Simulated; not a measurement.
Notes on ZnAg

```xyz
2
Lattice="3.1349 0.0000 0.0000 0.0000 3.1349 0.0000 0.0000 0.0000 3.1349" Properties=species:S:1:pos:R:3 pbc="T T T"
Zn    1.5674    1.5674    1.5674
Ag    0.0000    0.0000    0.0000
```

The numbers come from plane-wave PAW DFT: PBE, no spin polarisation, 420 eV, 11×11×11 Γ-centred k points, fermi-dirac occupations (width 0.1121 eV). Nothing was relaxed.

Task: Is it stable against the elements?

Result: -0.04 eV an atom against the elements' usual phases (free molecules for gases, crystals otherwise, with no correction for O₂ or N₂), too near zero to call. Relaxing would lower it.

Task: What happens at the Fermi level?

Result: It is a metal, with about 0.52 states/eV a cell as the mean within 0.25 eV of the Fermi level.

Task: What does the stress say?

Result: The pressure is 4.8 GPa (compression positive), so with the atoms held at these fractions the cell would first expand.

Task: What do density and ELF say about some of the short contacts?

Result: Zn–Ag at 2.71 Å: least valence density 0.24 e/Å³ and ELF 0.22 there. Zn–Zn at 3.13 Å: least valence density 0.15 e/Å³ and ELF 0.27 there. Ag–Ag at 3.13 Å: least valence density 0.17 e/Å³ and ELF 0.18 there. These are pseudo-fields; inside the PAW spheres they differ from the all-electron ones.

Origin: a database entry at a rescaled volume.

The run behind this (2 atoms in its input) took 15 s on one thread (processor not recorded). The program was a development build.
